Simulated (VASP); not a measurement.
Wanted: the native input for a VASP 6.6.1 run.

| Property | Result |
| --- | --- |
| Task | relaxation of cell and atoms |
| Functional | BLYP |
| Potentials or basis | VASP PAW PBE potentials, release 64 (Re, C) |
| Cutoff | 600 eV |
| k mesh | 11 × 11 × 3 |
| Occupations | fermi-dirac, width 0.05 eV |
| Spin | no spin polarisation |
| Further INCAR settings | ALGO = Normal; EDIFF = 1e-06; IBRION = 2; EDIFFG = -0.01; NSW = 60; ISIF = 3 |

The structure of Re2C lies in POSCAR:

```
Re2C
1.0
    2.8557741595      0.0000000000      0.0000000000
   -1.4278870797      2.4731729696      0.0000000000
    0.0000000000      0.0000000000      9.8628597200
Re C
4 2
Direct
    0.3333333333      0.6666666667      0.8916501900
    0.6666666667      0.3333333333      0.3916501900
    0.6666666667      0.3333333333      0.1083498100
    0.3333333333      0.6666666667      0.6083498100
    0.6666666667      0.3333333333      0.7500000000
    0.3333333333      0.6666666667      0.2500000000
```

The cell is a database's computed one.

These files were run (other wordings do the same):

INCAR

```
PREC = Accurate
ENCUT = 600
EDIFF = 1E-6
ISMEAR = -1
SIGMA = 0.05
LREAL = False
LASPH = True
NELM = 100
ALGO = Normal
ISIF = 3
LWAVE = False
LCHARG = False
GGA = B5
ALDAX = 1.0
AGGAX = 1.0
AGGAC = 1.0
ALDAC = 0.0
IBRION = 2
NSW = 60
EDIFFG = -0.01
```

KPOINTS

```
Automatic mesh
0
Gamma
  11 11 3
```

Potentials or basis: VASP PAW PBE potentials, release 64 (Re, C).

Launch:

```sh
$ cat potpaw_PBE.64/Re/POTCAR potpaw_PBE.64/C/POTCAR > POTCAR
$ mpirun -np 1 vasp_std > vasp.out
```

Results of the run:

```json
{
  "Relaxed volume": "12.22 Å³/atom",
  "Relaxed cell": "a = 2.909 Å, b = 2.909 Å, c = 10.006 Å, α = 90.00°, β = 90.00°, γ = 120.00°",
  "Space group after relaxing (to 0.05 Å)": "P6_3/mmc (No. 194)",
  "Energy gained by relaxing": "37.9 meV/atom",
  "Ionic steps": "10",
  "Pressure after relaxing": "0.0 GPa",
  "Largest force after relaxing": "0.009 eV/Å",
  "Band gap on the k mesh": "none (metal or under the smearing width)"
}
```

Caveat: the PAW data sets were made with another functional, which shifts forces and pressure a little.

Wall time 8.5 min on 1 thread of Intel(R) Xeon(R) Platinum 8259CL CPU @ 2.50GHz (Skylake/Cascade Lake), with other jobs on the host, peak memory 0.25 GiB.
